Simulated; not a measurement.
Runs of the program on ZrC. It takes space group Fm-3m (No. 225, cubic). Conventional cell: a = 4.730 Å, b = 4.730 Å, c = 4.730 Å, α = 90.00°, β = 90.00°, γ = 90.00°. Zr (site symmetry m-3m) is surrounded by 6 C at 2.37 Å. C (site symmetry m-3m) is surrounded by 6 Zr at 2.37 Å.

```tsv
task	level	cell	k mesh	cutoff (eV)	smearing	basis error allowed	mesh quality	gap on the mesh (eV)	pressure (GPa)	relaxed volume (Å³/atom)
single point	PBE	as given	10 × 10 × 10	254	gaussian 0.025 eV	0.001 eV/atom	not flagged	-	-2.9	-
relaxation of cell and atoms	BLYP+D4	relaxed	10 × 10 × 10	-	fermi-dirac 0.05 eV	0.001 eV/atom	not flagged	-	0.0	(b)
band structure	r2SCAN	as given	10 × 10 × 10	254	fermi-dirac 0.05 eV	0.001 eV/atom	not flagged	-	(a)	-
relaxation of cell and atoms	PBEsol	relaxed	10 × 10 × 10	-	fermi-dirac 0.05 eV	0.001 eV/atom	not flagged	-	0.0	12.73
single point	PBE	as given	10 × 10 × 10	254	gaussian 0.016 eV	0.001 eV/atom	not flagged	-	-2.9	-
single point	PBE	as given	7 × 7 × 7	223	fermi-dirac 0.02 eV	0.003 eV/atom	coarse	none	-2.9	-
relaxation of cell and atoms	revPBE+D3(BJ)	relaxed	10 × 10 × 10	-	fermi-dirac 0.05 eV	0.001 eV/atom	not flagged	-	0.0	12.63
single point	PBE	as given	5 × 5 × 5	215	fermi-dirac 0.04 eV	0.004 eV/atom	coarse	none	-2.8	-
```

Alike in all rows: potentials or basis all-electron LAPW, scalar-relativistic; no spin polarisation.

Fill in the values left out.

(a) -2.6; (b) 13.10.

Caveats: some runs use coarse meshes; the k mesh is thin for a metal, which can move the energy by tens of meV per atom (some runs).

A k mesh can miss the band edges, and the runs leave out spin-orbit coupling on Zr.

A gap of «none» marks a metal or a gap under the smearing width.

The runs don't all hold the same shells in valence.

Wall time of the runs with 2 atoms in the input: r2SCAN band structure, 3.8 s; PBE single point (4 runs), 0.66 to 6.9 s each; BLYP+D4 cell relaxation, 6 s; PBEsol cell relaxation, 7.1 s; revPBE+D3(BJ) cell relaxation, 22 s. They ran on one thread of AMD EPYC 9R45 (Zen 5) or Arm Neoverse V2. Launch command: `dft run input.yaml --threads 1 --pin off --max-ram 3072MiB --backend cpu --events-out ev --progress --plain --runs-dir out`. This isn't a like-for-like benchmark. The hosts were shared with other jobs. The program was a development build.
